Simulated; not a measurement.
# EuFe2As2 (Fmmm): notebook

The runs below take EuFe2As2 through relaxation of cell and atoms, with revPBE, BLYP.

All numbers are computed with an electronic-structure code; they aren't measurements. Logs are shortened: lines on timing, memory, paths and dates and some standing lists are left out, and cuts for length are marked.

### Step 1. The structure

It takes space group Fmmm (No. 69, orthorhombic). The conventional cell has a = 5.498 Å, b = 5.555 Å, c = 12.059 Å, α = 90.00°, β = 90.00°, γ = 90.00°. Eu (site symmetry mmm) has 8 As at 3.21 to 3.23 Å and 8 Fe at 3.59 Å as nearest neighbours. As (site symmetry mm2) is surrounded by 4 Fe at 2.38 Å. Around Fe (site symmetry 222) lie 4 As at 2.38 Å.

### Step 2. Relaxation of cell and atoms, revPBE, collinear spin, ferromagnetic start

The input, input.yaml:

```yaml
crystal:
  lattice:
    - [0.0, 2.7773, 6.0295]
    - [2.74915, 0.0, 6.0295]
    - [2.74915, 2.7773, 0.0]
  atoms:
    - { symbol: Eu, position: [0.0, 0.0, 0.0], spin: 7.0 }
    - { symbol: As, position: [0.6368, 0.6368, 0.3632] }
    - { symbol: As, position: [0.3632, 0.3632, 0.6368] }
    - { symbol: Fe, position: [0.25, 0.25, 0.25], spin: 3.0 }
    - { symbol: Fe, position: [0.75, 0.75, 0.75], spin: 3.0 }
hamiltonian:
  xc: revpbe
  pseudopotentials: { kind: paw }
magnetization:
  spin_polarized: true
kpoints:
  mp_grid: { grid: [7, 7, 7] }
scf:
  occupations: { method: fermi_dirac, width: 0.05 }
output:
  forces: true
  stress: true
relax:
  f_tol: 0.01
  max_steps: 40
  cell: { stress_tol: 0.05 }
```

Potentials or basis: built-in PAW.

Launch:

```bash
$ dft run input.yaml --threads 2 --pin off --max-ram 5632MiB --backend cpu --events-out ev --progress --plain --runs-dir out
```

Standard output:

```text
Warning: RAYON_NUM_THREADS=2 ignored (pool sized by the plan → 2); use --threads N
Engine: dft, x86_64-unknown-linux-gnu
Pseudopotentials: kind: paw
Pseudopotential: Eu, paw, valence charge 17, recommended cutoff 420 eV (normal), Eu.paw
Pseudopotential: As, paw, valence charge 15, recommended cutoff 420 eV (normal), As.paw
Pseudopotential: Fe, paw, valence charge 16, recommended cutoff 420 eV (normal), Fe.paw
Functional definition: revPBE
  parameter kappa = 1.245
  parameter beta = 0.06672455060314922
  exchange = pbe_x(kappa = kappa, mu = beta*pi^2/3)
  correlation = pbe_c(beta = beta)
Crystal: 5 atoms, lattice volume = 92.073 Å³
Basis set: ecut = 420 eV, 1805 PW (Γ), exchange–correlation on 90×90×54 points (8 copies of the dense FFT grid, shifted against one another)
Bands: 56, of which v1, the nominal top of the filled ones, is band 40 counted from 1 (39 counted from 0)
Symmetry: 8 space group operations
Space group: Fmmm (ITA 69), of the structure as read, at distance tolerance 4.5e-5 Å
Magnetic group: BNS 69.521 (UNI 619), of the structure as read, at distance tolerance 4.5e-5 Å
k-points: 64 of 343
Non-local potential: Eu, projectors of the file, l = 0: 3, l = 1: 2, l = 2: 2, l = 3: 3
Non-local potential: As, projectors of the file, l = 0: 2, l = 1: 2, l = 2: 3, l = 3: 1
Non-local potential: Fe, projectors of the file, l = 0: 3, l = 1: 2, l = 2: 3, l = 3: 1
PAW form: soft (Blöchl's): semilocal exchange-correlation on the pseudo side does not see the compensation charge
PAW frozen core: Eu, regenerated for the run's functional, and the local potential with it (the file was generated under x = pbe(κ = 0.804, μ = 0.2195149727645171), c = pbe(β = 0.06672455060314922))
PAW frozen core: As, regenerated for the run's functional, and the local potential with it (the file was generated under x = pbe(κ = 0.804, μ = 0.2195149727645171), c = pbe(β = 0.06672455060314922))
PAW frozen core: Fe, regenerated for the run's functional, and the local potential with it (the file was generated under x = pbe(κ = 0.804, μ = 0.2195149727645171), c = pbe(β = 0.06672455060314922))
PAW one-centre angular grid: Eu, 590 points (default); XC on 64 Gauss nodes
PAW one-centre angular grid: As, 590 points (default); XC on 64 Gauss nodes
PAW one-centre angular grid: Fe, 590 points (default); XC on 64 Gauss nodes
Initial density: superposition of atomic densities (chi_scale 0.1, normalization cell)
Starting moments: Σ|m| = 13 μB on 3 of 5 sites
Initial wavefunctions: pseudopotential atomic-orbital guess
Functional: x = revpbe(κ = 1.245, μ = 0.2195149727645171), c = pbe(β = 0.06672455060314922)
iter 1 solved again at ethr=1.31e-3 eV; its pass at ethr=3.10e-3 eV (dr2=1.04e0 eV) is discarded
SCF iter   1: F=—  HF=-27462.877713 eV  |F-HF|=—  |Δ(HF+E_count)|=         —  Δρ=2.73e-2 (↑2.73e-2 ↓2.70e-2)  dr2=1.05e0  dr2_m=3.26e-1  M=12.190 μB ∫|m|=12.456 μB  β_m=0.30  ethr=1.31e-3  ⟨swp⟩=1.4  Hψ=32919  notcnv=0
Mixer restart at iter 1: flushing history
preconditioner: auto → Kerker (q_TF=auto, 2.660 Å⁻¹)  [metal: Δε(μ)=0.006 eV  Ē_g=9.751 eV  σ=0.050 eV  W_gap=0.03  n_scr=32 (ndim 8)  ℏωp=24.8 eV  f_vac=0.000  D(μ)=6.98/eV (n_scr^D=78)]
spin=Collinear: Kerker preconditioning applied to the charge; magnetization (m = ρ↑ − ρ↓) channel mixes plain (no charge-response kernel on spin).
SCF iter   2: F=—  HF=-27463.264943 eV  |F-HF|=—  |Δ(HF+E_count)|=   3.87e-1  Δρ=1.79e-2 (↑1.72e-2 ↓1.79e-2)  dr2=8.15e-1  dr2_m=1.56e-1  M=12.046 μB ∫|m|=12.337 μB  β_m=0.46  ethr=1.31e-3  ⟨swp⟩=2.5  Hψ=10031  notcnv=0
SCF iter   3: F=—  HF=-27464.205609 eV  |F-HF|=—  |Δ(HF+E_count)|=   9.41e-1  Δρ=1.56e-2 (↑1.15e-2 ↓1.56e-2)  dr2=8.65e-1  dr2_m=8.69e-2  M=11.871 μB ∫|m|=12.203 μB  β_m=0.66  ethr=1.03e-3  ⟨swp⟩=2.2  Hψ=9589  notcnv=0  defer=160
SCF iter   4: F=—  HF=-27465.081628 eV  |F-HF|=—  |Δ(HF+E_count)|=   8.76e-1  Δρ=1.36e-2 (↑4.75e-3 ↓1.36e-2)  dr2=4.95e-1  dr2_m=5.03e-2  M=11.508 μB ∫|m|=11.919 μB  β_m=0.59  ethr=1.03e-3  ⟨swp⟩=3.0  Hψ=11231  notcnv=0  defer=550
SCF iter   5: F=—  HF=-27465.160138 eV  |F-HF|=—  |Δ(HF+E_count)|=   7.85e-2  Δρ=1.20e-2 (↑1.20e-2 ↓6.04e-3)  dr2=2.13e-1  dr2_m=1.11e-2  M=11.379 μB ∫|m|=11.803 μB  β_m=0.93  ethr=6.27e-4  ⟨swp⟩=2.9  Hψ=11359  notcnv=0  defer=568
SCF iter   6: F=—  HF=-27465.177270 eV  |F-HF|=—  |Δ(HF+E_count)|=         —  Δρ=8.74e-3 (↑8.74e-3 ↓4.25e-3)  dr2=4.29e-2  dr2_m=3.00e-2  M=11.224 μB ∫|m|=11.670 μB  β_m=0.93  ethr=2.70e-4  ⟨swp⟩=2.4  Hψ=11048  notcnv=0  defer=566
Mixer restart at iter 6: flushing history
SCF iter   7: F=—  HF=-27465.204124 eV  |F-HF|=—  |Δ(HF+E_count)|=   2.69e-2  Δρ=6.38e-3 (↑6.38e-3 ↓4.91e-3)  dr2=4.93e-2  dr2_m=1.49e-2  M=11.105 μB ∫|m|=11.552 μB  β_m=0.74  ethr=5.43e-5  ⟨swp⟩=3.7  Hψ=15315  notcnv=0  defer=568
SCF iter   8: F=—  HF=-27465.176586 eV  |F-HF|=—  |Δ(HF+E_count)|=   2.75e-2  Δρ=2.79e-3 (↑2.79e-3 ↓2.54e-3)  dr2=2.76e-3  dr2_m=5.70e-3  M=11.094 μB ∫|m|=11.545 μB  β_m=0.83  ethr=5.43e-5  ⟨swp⟩=2.6  Hψ=13878  notcnv=0  defer=568
[... 133 lines left out ...]
SCF iter   7: F=—  HF=-27465.159584 eV  |F-HF|=—  |Δ(HF+E_count)|=         —  Δρ=1.03e-3 (↑6.65e-4 ↓1.03e-3)  dr2=5.66e-4  dr2_m=5.20e-4  M=1.859 μB ∫|m|=12.048 μB  ethr=5.16e-6  ⟨swp⟩=2.0  Hψ=12039  notcnv=0  defer=594
Mixer restart at iter 7: flushing history
SCF iter   8: F=—  HF=-27465.260932 eV  |F-HF|=—  |Δ(HF+E_count)|=         —  Δρ=4.95e-6 (↑2.57e-6 ↓4.95e-6)  dr2=4.19e-8  dr2_m=1.72e-9  M=11.774 μB ∫|m|=12.221 μB  β_m=0.79  ethr=5.53e-10  ⟨swp⟩=3.0  Hψ=18443  notcnv=0
SCF iter   9: F=—  HF=-27465.260932 eV  |F-HF|=—  |Δ(HF+E_count)|=   2.24e-8  Δρ=5.49e-6 (↑5.49e-6 ↓1.36e-6)  dr2=2.13e-8  dr2_m=4.44e-9  M=11.774 μB ∫|m|=12.221 μB  β_m=0.64  ethr=5.31e-11  ⟨swp⟩=2.0  Hψ=13402  notcnv=0
SCF iter  10: F=—  HF=-27465.260932 eV  |F-HF|=—  |Δ(HF+E_count)|=   5.38e-9  Δρ=1.21e-6 (↑1.21e-6 ↓5.23e-7)  dr2=1.97e-9  dr2_m=1.41e-10  M=11.774 μB ∫|m|=12.221 μB  β_m=0.76  ethr=2.69e-11  ⟨swp⟩=2.0  Hψ=11885  notcnv=0
SCF iter  11: F=—  HF=-27465.260916 eV  |F-HF|=—  |Δ(HF+E_count)|=   1.54e-5  Δρ=7.50e-7 (↑4.58e-7 ↓7.50e-7)  dr2=1.16e-9  dr2_m=5.90e-11  M=11.774 μB ∫|m|=12.221 μB  β_m=0.88  ethr=2.49e-12  ⟨swp⟩=3.0  Hψ=12553  notcnv=0
SCF iter  12: F=—  HF=-27465.260916 eV  |F-HF|=—  |Δ(HF+E_count)|=   2.29e-9  Δρ=4.96e-7 (↑1.41e-7 ↓4.96e-7)  dr2=5.69e-10  dr2_m=4.37e-11  M=11.774 μB ∫|m|=12.221 μB  β_m=0.94  ethr=1.47e-12  ⟨swp⟩=2.0  Hψ=10435  notcnv=0
SCF iter  13: F=—  HF=-27465.260916 eV  |F-HF|=—  |Δ(HF+E_count)|=  2.47e-10  Δρ=2.36e-7 (↑2.36e-7 ↓2.35e-7)  dr2=1.66e-10  dr2_m=2.33e-11  M=11.774 μB ∫|m|=12.221 μB  β_m=0.97  ethr=1.00e-12  ⟨swp⟩=2.0  Hψ=9078  notcnv=0
SCF iter  14: F=—  HF=-27465.260916 eV  |F-HF|=—  |Δ(HF+E_count)|=  1.20e-10  Δρ=1.66e-7 (↑1.66e-7 ↓1.21e-7)  dr2=7.42e-11  dr2_m=5.24e-12  M=11.774 μB ∫|m|=12.221 μB  β_m=0.83  ethr=1.00e-12  ⟨swp⟩=1.6  Hψ=7941  notcnv=0
SCF iter  15: F=—  HF=-27465.260916 eV  |F-HF|=—  |Δ(HF+E_count)|=  1.02e-10  Δρ=5.88e-8 (↑5.69e-8 ↓5.88e-8)  dr2=8.33e-12  dr2_m=1.43e-12  M=11.774 μB ∫|m|=12.221 μB  β_m=0.91  ethr=1.00e-12  ⟨swp⟩=1.4  Hψ=7239  notcnv=0
SCF iter  16: F=—  HF=-27465.260916 eV  |F-HF|=—  |Δ(HF+E_count)|=  2.18e-11  Δρ=1.90e-7 (↑1.90e-7 ↓1.14e-7)  dr2=7.30e-11  dr2_m=8.47e-12  M=11.774 μB ∫|m|=12.221 μB  β_m=0.85  ethr=1.00e-12  ⟨swp⟩=1.0  Hψ=7168  notcnv=0
SCF iter  17: F=-27465.260916 eV  HF=-27465.260916 eV  |F-HF|=4.00e-11  |Δ(HF+E_count)|=  7.28e-12  Δρ=1.40e-7 (↑1.40e-7 ↓7.77e-8)  dr2=4.04e-11  dr2_m=4.28e-12  M=11.774 μB ∫|m|=12.221 μB  ethr=1.00e-12  ⟨swp⟩=2.9  Hψ=18698  notcnv=0
SCF 7 converged in 17 iterations: F = -27465.260916 eV  dr2 = 4.04e-11
relax step   7: F+E_penalty+E_count = -27465.26091644 eV  Δ(F+E_penalty+E_count) = -1.510e-4 eV  max|allowed force component| = 2.833e-3 eV/Å  Δτ_max = 0.0000 Å  P = +0.023 GPa  Ω = 92.489 Å³  stress off target by 3.63e-2 GPa  SCF on the basis re-selected at this cell (its energy is not comparable with the rows above)  (17 SCF iters)
basis re-selected at this cell: Δ(F+E_penalty+E_count) = -1.510e-4 eV, ΔP = +0.000 GPa vs the last step (what re-selecting the basis moved, of the pressure what is left beyond the Pulay correction that the steps carried, after the strain that the cell walked since its last selection, with what the two solves' SCF thresholds leave and, on support functions, any second-order correction that the steps lacked; it is no measure of the basis error at this ecutwfc). This SCF's stress stands 3.63e-2 GPa from its target on what of the cell is left free (relax.cell.stress_tol is 5.00e-2 GPa) and its largest allowed force component is 2.83e-3 eV/Å (relax.f_tol is 1.00e-2 eV/Å): within both
SCF converged after 17 iterations
Magnetization: 11.7736 μB (45.3868 up, 33.6132 down)
Absolute magnetization: 12.2224 μB (∫|ρ↑−ρ↓|, with the PAW one-centre terms)
Spin contamination: 0.1823 ħ² per cell (⟨S²⟩ above its minimum at these occupations)
Per-site moments (μB) at R_I (Å): [(6.751027294377266, 1.3075966853522916), (-0.05212084238463313, 1.0084124490894697), (-0.052120842384632875, 1.0084124490894697), (2.391794907883898, 1.0084124490894697), (2.391794907883898, 1.0084124490894697)]
Free energy (F): -27465.260916 eV
Harris-Foulkes:  -27465.260916 eV  (|F-HF|=4.00e-11)
Internal energy: -27465.226658 eV  (E = F + TS)
E sigma→0 (E₀):  -27465.243787 eV
Entropy (-TS):   -0.034259 eV (-6.852 meV/atom)
Fermi energy:    14.036258 eV
--- Per-component energies (eV) ---
  E_band       = -893.266225
  E_kinetic    = 1261.391698
  E_local      = -10467.636104  (includes V_loc(G=0)·N_el)
  E_nonlocal   = -434.932996
  E_hartree    = 4884.309883
  E_xc         = -573.899632
  E_vxc        = -667.309538  (∫ρ·V_xc dr)
  E_paw        = -12813.558409  (= ΣΔE_a)
  E_vpaw       = -353.400607  (= ΣTr[D̂ρ^β])
  E_aug_tail   = 0.001773  (compensation charges beyond the density's cutoff)
  E_ewald      = -9320.406407
  E_core_change = -0.496465  (= ΣΔE_core)
  E_smearing   = -0.034259  (= −TS)
  E_closure    = -0.000000  (closes the sum)
  Σ components = -27465.260916   (vs F -27465.260916, Δ=0.00e0)
--- Forces (eV/Å), atoms counted from 1 ---
  atom   1  Eu     0.00000000     0.00000000    -0.00000000
  atom   2  As    -0.00000000     0.00000000     0.00283256
  atom   3  As     0.00000000     0.00000000    -0.00283256
  atom   4  Fe    -0.00000000     0.00000000     0.00000000
  atom   5  Fe     0.00000000     0.00000000    -0.00000000
  max |Σ_I F_I| component: 1.51e-28 eV/Å
--- Stress (GPa, compression-positive) ---
        0.009662       0.000000      -0.000000
        0.000000       0.021683       0.000000
       -0.000000       0.000000       0.036260
  P = ⅓ Tr σ = 0.0225 GPa (0.225 kbar)
--- Relaxed structure (6 steps of the walk, 5 accepted, 1 SCFs on fresh bases) ---
  F+E_penalty+E_count = -27465.26091644 eV   max|allowed force component| = 2.833e-3 eV/Å   (the final SCF, on the basis selected at the relaxed cell)
  cell:  # Å, volume = 92.4895 Å³
    - [0.0, 2.75209581766503, 6.10497213040555]
    - [2.752422714411787, 0.0, 6.10497213040555]
    - [2.752422714411787, 2.75209581766503, 0.0]
  atoms:
    - { symbol: Eu, position: [1.0069710864779543e-19, 1.0069710864779543e-19, -1.0069710864779543e-19] }
    - { symbol: As, position: [0.6288321354956274, 0.6288321354956272, 0.37116786450437267] }
    - { symbol: As, position: [0.371167864504373, 0.3711678645043728, 0.6288321354956271] }
    - { symbol: Fe, position: [0.25000000000000006, 0.25000000000000006, 0.24999999999999994] }
    - { symbol: Fe, position: [0.7500000000000002, 0.75, 0.7499999999999999] }
```

It took 2 min on 2 threads of Intel Xeon 6975P-C (Granite Rapids), shared host; peak memory 1 GiB.

Results:

```
Free energy                            : -27465.2609 eV
Relaxed volume                         : 18.50 Å³/atom
Relaxed cell                           : a = 6.697 Å, b = 6.697 Å, c = 3.892 Å, α = 73.10°, β = 73.11°, γ = 33.79°
Space group after relaxing (to 0.05 Å) : I4/mmm (No. 139)
Energy gained by relaxing              : 16.3 meV/atom
Ionic steps                            : 6
Pressure after relaxing                : 0.0 GPa
Net moment                             : 11.77 μB per cell
Absolute moment                        : 12.22 μB per cell
Site moments                           : Eu +6.75; As -0.05; Fe +2.39 μB
```

Forces in eV/Å, atoms in the order of the input:
```
Eu   0.000  0.000  0.000
As   0.000  0.000  0.003
As   0.000  0.000 -0.003
Fe   0.000  0.000  0.000
Fe   0.000  0.000  0.000
```

The path:
| step | energy change (eV) | largest force (eV/Å) | volume (Å³) |
| --- | --- | --- | --- |
| 1 | 0.0000 | 0.6108 | 92.07 |
| 2 | -0.0454 | 0.4345 | 90.50 |
| 3 | -0.0787 | 0.0013 | 92.70 |
| 4 | -0.0804 | 0.0171 | 92.50 |
| 5 | -0.0811 | 0.0028 | 92.49 |
| 6 | -0.0813 | 0.0028 | 92.49 |

Final structure:
```
Eu As Fe
1.0
     0.00000    2.75210    6.10497
     2.75242    0.00000    6.10497
     2.75242    2.75210    0.00000
Eu As Fe
1 2 2
Cartesian
  0.0000 0.0000 0.0000
  2.7524 2.7521 7.6780
  2.7524 2.7521 4.5319
  1.3762 1.3760 3.0525
  4.1286 4.1281 9.1575
```

Caveat: the plane-wave basis is chosen anew once the cell has moved, so the energies of steps on either side of that aren't comparable; spin-orbit coupling is left out, which moves the levels of the heavy elements; without U or exact exchange the f levels are misplaced, which can close gaps and shift moments and volumes; only a ferromagnetic start was run, and an antiferromagnetic order may lie lower in energy; the PAW data sets come from PBE, with cores solved anew for the run's functional, which leaves a small shift of forces and pressure. revPBE gives volumes clearly too large for solids.

### Step 3. Relaxation of cell and atoms, BLYP, collinear spin, ferromagnetic start

Edit input.yaml of step 2 so:

```diff
@@ -12,3 +12,3 @@
 hamiltonian:
-  xc: revpbe
+  xc: blyp
   pseudopotentials: { kind: paw }
@@ -23,2 +23,6 @@
   stress: true
+  write_density: true
+  write_potential: true
+  elf: true
+  volumetric_format: npy
 relax:
```

Potentials or basis: built-in PAW.

Launch:

```bash
$ dft run input.yaml --threads 2 --pin off --max-ram 5632MiB --backend cpu --events-out ev --progress --plain --runs-dir out
```

Run time: 2.5 min. Hardware: 2 threads of Intel Xeon 6975P-C (Granite Rapids), shared host; peak memory 1 GiB.

Results (log left out):

```yaml
Free_energy: -27499.8550 eV
Relaxed_volume: 18.59 Å³/atom
Relaxed_cell: a = 6.462 Å, b = 6.462 Å, c = 3.999 Å, α = 71.98°, β = 71.97°, γ = 36.05°
Space_group_after_relaxing_to_0.05_Å: I4/mmm (No. 139)
Energy_gained_by_relaxing: 20.3 meV/atom
Ionic_steps: 8
Pressure_after_relaxing: 0.0 GPa
Band_gap_on_the_k_mesh: none (metal or under the smearing width)
Net_moment: 6.80 μB per cell
Absolute_moment: 7.14 μB per cell
Site_moments: Eu +6.79; As -0.02; Fe -0.06 μB
```

Step by step:
```tsv
step	energy change (eV)	largest force (eV/Å)	volume (Å³)
1	0.0000	0.6763	92.07
2	-0.0441	0.1843	95.64
3	-0.0654	0.1984	94.17
4	-0.0905	0.0073	93.12
5	-0.0989	0.0797	92.31
6	-0.1000	0.0374	92.58
7	-0.1004	0.0008	92.94
8	-0.1013	0.0006	92.94
```

Final structure:
```
Eu As Fe
1.0
     0.00000    2.82802    5.81071
     2.82774    0.00000    5.81071
     2.82774    2.82802    0.00000
Eu As Fe
1 2 2
Direct
  0.00000 0.00000 0.00000
  0.64537 0.64537 0.35463
  0.35463 0.35463 0.64537
  0.25000 0.25000 0.25000
  0.75000 0.75000 0.75000
```

Levels at points of the mesh, in eV from the Fermi level:
Spin up:
```csv
k point,band 40,band 41,band 42,band 43,band 44,band 45,band 46,band 47
"(0.00, 0.00, 0.00)",-0.18,-0.17,-0.12,-0.12,0.09,0.59,2.25,2.48
```
Spin down:
```csv
k point,band 33,band 34,band 35,band 36,band 37,band 38,band 39,band 40
"(0.00, 0.00, 0.00)",-0.71,-0.19,-0.12,-0.12,0.55,0.68,2.26,2.26
```

Caveat: the plane-wave basis is chosen anew once the cell has moved, so the energies of steps on either side of that aren't comparable; spin-orbit coupling is left out, which moves the levels of the heavy elements; without U or exact exchange the f levels are misplaced, which can close gaps and shift moments and volumes; only a ferromagnetic start was run, and an antiferromagnetic order may lie lower in energy; the PAW data sets come from PBE, with cores solved anew for the run's functional, which leaves a small shift of forces and pressure.
